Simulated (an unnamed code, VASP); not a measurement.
**CdI2: VASP beside the unnamed code**

File INCAR:

```
ALGO     = Normal         # electronic algorithm
EDIFF    = 1E-7           # SCF threshold, eV
ENCUT    = 520            # plane-wave cutoff, eV
GGA      = PS             # functional
ISIF     = 2              # what is computed and relaxed
ISMEAR   = -1             # smearing method
LASPH    = True           # aspherical terms in the spheres
LCHARG   = False          # write CHGCAR
LREAL    = False          # projectors in reciprocal space
LWAVE    = False          # write WAVECAR
NBANDS   = 20             # bands
NELM     = 100            # most SCF steps
PREC     = Accurate       # precision mode
SIGMA    = 0.05           # smearing width, eV
```

Contents of KPOINTS:

```
k-points
0
Gamma
  7 7 4
```

The input POSCAR:

```
CdI2
1.0
    4.3272368184      0.0000000000      0.0000000000
   -2.1636184092      3.7474970129      0.0000000000
    0.0000000000      0.0000000000      6.9935243490
I Cd
2 1
Direct
    0.6666666667      0.3333333333      0.7508000000
    0.3333333333      0.6666666667      0.2492000000
    0.0000000000      0.0000000000      0.0000000000
```

input.yaml

```yaml
crystal:
  lattice:
    - [4.3272368184, 0.0, 0.0]
    - [-2.1636184092, 3.7474970129, 0.0]
    - [0.0, 0.0, 6.993524349]
  atoms:
    - { symbol: I, position: [0.6666666667, 0.3333333333, 0.7508] }
    - { symbol: I, position: [0.3333333333, 0.6666666667, 0.2492] }
    - { symbol: Cd, position: [0.0, 0.0, 0.0] }
hamiltonian:
  xc: pbesol
  pseudopotentials: { kind: paw }
kpoints:
  mp_grid: { grid: [7, 7, 4] }
scf:
  occupations: { method: fermi_dirac, width: 0.05 }
output:
  forces: true
  stress: true
  eigenvalues: true
  write_density: true
  write_potential: true
  elf: true
  volumetric_format: npy
```

Change from the starting cell: volume scaled by 1.06.

Alike in both runs: task single point; functional PBEsol; k mesh 7 × 7 × 4; occupations fermi-dirac, width 0.05 eV; no spin polarisation.

|  | VASP | unnamed code |
| --- | --- | --- |
| version | VASP 6.6.1 | unnamed code |
| potentials or method | VASP PAW PBE potentials, release 64 (I, Cd) | unnamed-code PAW |
| plane-wave cutoff (eV) | 520 | 420 |
| valence electrons in the cell | 26 | 54 |

|  | VASP | unnamed code | unnamed code less VASP |
| --- | --- | --- | --- |
| gap on the k mesh at the Fermi level (eV) | 2.18 | 2.19 | +0.009 |
| least direct gap on the mesh (eV) | 2.29 | 2.31 | +0.016 |
| pressure (GPa) | -1.9 | -2.1 | -0.11 |
| largest component of the traceless stress (GPa) | 0.15 | 0.16 | +0.007 |
| rms of the force components (eV/Å) | 0.170 | 0.180 | +0.0095 |

Atom by atom the forces differ by 0.009 eV/Å (rms over components). The two sets of potentials don't hold the same shells in valence.

Caveats: spin-orbit coupling is left out, which moves the levels of the heavy elements; this functional lacks dispersion, which binds the layers, so the pressure and a relaxed spacing across them are unreliable; the PAW data sets were made with another functional, which shifts forces and pressure a little (VASP); an odd mesh through Γ misses points on the zone boundary, where band edges often lie (VASP); odd divisions of the mesh miss points on the zone boundary, where band edges often lie, so the gap on the mesh can be too wide (unnamed code); the PAW data sets come from PBE, with cores solved anew for the run's functional, which leaves a small shift of forces and pressure (unnamed code).

Time and hardware:

|  | VASP | unnamed code |
| --- | --- | --- |
| wall time | not given | 4.3 s |
| run on | 1 core | 2 threads |
| processor | Intel Xeon Platinum 8559C (Emerald Rapids) | Intel Xeon at 2.7 GHz |
| launch command | `mpirun -np 1 vasp_std > vasp.out` | `dft run input.yaml --threads 2 --pin off --max-ram 5632MiB --backend cpu --events-out ev --progress --plain --runs-dir out` |

Each time is that of a single run on a host shared with other jobs, which can slow it. A time includes anything else that the run computed. The unnamed code was a development build.
